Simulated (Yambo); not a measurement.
**AlP in Yambo: convergence with bands in self energy**

Crystal: AlP.

```xyz
2
Lattice="0.0000 2.7255 2.7255 2.7255 0.0000 2.7255 2.7255 2.7255 0.0000" Properties=species:S:1:pos:R:3 pbc="T T T"
P     4.0882    4.0882    4.0882
Al    0.0000    0.0000    0.0000
```

- Program: Yambo 5.3.0
- Task: G0W0 quasiparticle levels
- Functional: PBEsol
- Potentials or basis: PseudoDojo 0.4.1 SR PBEsol standard
- Cutoff: 599 eV
- Density cutoff: 2395 eV
- k mesh: 8 × 8 × 8
- Occupations: fixed
- Spin: no spin polarisation
- k mesh of the self-consistent run: 8 × 8 × 8
- Random integration of the Coulomb term: yes
- Direction of the field or of q to 0: x + y + z
- Broadening: 0.1 eV
- States corrected: Γ and the k points of the band edges
- Frequency dependence of W: plasmon pole
- Terminator of the band sum in the self-energy: none
- Quasiparticle equation: linearised (Newton)
- Imaginary frequency of the plasmon-pole fit: 27.2114 eV
- Bands in the response: 404
- Bands in the self-energy: 24
- Cutoff of the response matrix: 5 Ry
- Cutoff of exchange and Vxc: 44 Ry
- Bands corrected (first, last): [4, 5]

These are the settings of the first run; the series varies bands in self energy, with any setting tied to it.

Q: The values tried are 24, 44, 84, 404, loosest first. From which on does the quasiparticle gap at the points computed stay within 0.05 eV of the tightest run that finished?

A: From 44 on.

```
bands in self energy  quasiparticle gap at the points computed (eV)
                  24                                          2.178
                  44                                          2.228
                  84                                          2.260
                 404                                          2.276
```

The tightest run that finished is the yardstick and may itself not be fully converged.

Caveat, for the tightest run too: this version prints the column dSc/dw multiplied by 27.2.

Time and hardware: 4 timed runs behind this (inputs of 2 atoms) took 42 s to 2.2 h of wall time each, on one thread of Intel Xeon at 2.5 GHz (Skylake/Cascade Lake). The hosts were shared with other jobs, which can slow a run. The ground-state runs before Yambo's aren't counted.
